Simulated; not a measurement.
Crystal: NbB2.

```
Nb B
1.0
     3.08600    0.00000    0.00000
    -1.54300    2.67255    0.00000
     0.00000    0.00000    3.30600
Nb B
1 2
Direct
  0.00000 0.00000 0.00000
  0.66667 0.33333 0.50000
  0.33333 0.66667 0.50000
```

| Quantity | Value |
| --- | --- |
| Program | unnamed code |
| Task | relaxation of cell and atoms |
| Functional | BLYP |
| Potentials or basis | built-in PAW |
| Cutoff | 420 eV (not typed: the program's choice for these potentials) |
| k mesh | 10 × 10 × 8 |
| Occupations | fermi-dirac, width 0.05 eV |
| Spin | no spin polarisation |

At the start: volume 9.09 Å³/atom.

**Question.** Where does the relaxation end?

**Answer.** It ends after 7 steps and the volume is 9.59 Å³/atom (+5.5 %); space group P6/mmm (No. 191, to 0.05 Å).

Step by step:
```tsv
step	energy change (eV)	largest force (eV/Å)	volume (Å³)
1	0.0000	0.0000	27.27
2	-0.0699	0.0000	28.99
3	-0.0719	0.0000	28.78
4	-0.0720	0.0000	28.76
5	-0.0749	0.0000	28.76
6	-0.0749	0.0000	28.77
7	-0.0749	0.0000	28.77
```

Final structure:
```xyz
3
Lattice="3.1129 0.0000 0.0000 -1.5564 2.6958 0.0000 0.0000 0.0000 3.4288" Properties=species:S:1:pos:R:3 pbc="T T T"
Nb    0.0000    0.0000    0.0000
B     1.5564    0.8986    1.7144
B     0.0000    1.7972    1.7144
```

Caveat: the plane-wave basis is chosen anew once the cell has moved, so the energies of steps on either side of that aren't comparable; the PAW data sets come from PBE, with cores solved anew for the run's functional, which leaves a small shift of forces and pressure.

Cost: the BLYP cell relaxation behind this (3 atoms in its input) took 2.4 s on 2 threads of AMD EPYC 9R45 (Zen 5), with a peak memory of 0.4 GiB. Launch command: `dft run input.yaml --threads 2 --pin off --max-ram 5632MiB --backend cpu --events-out ev --progress --plain --runs-dir out`. The host was shared, so the time is rough. The program was a development build.
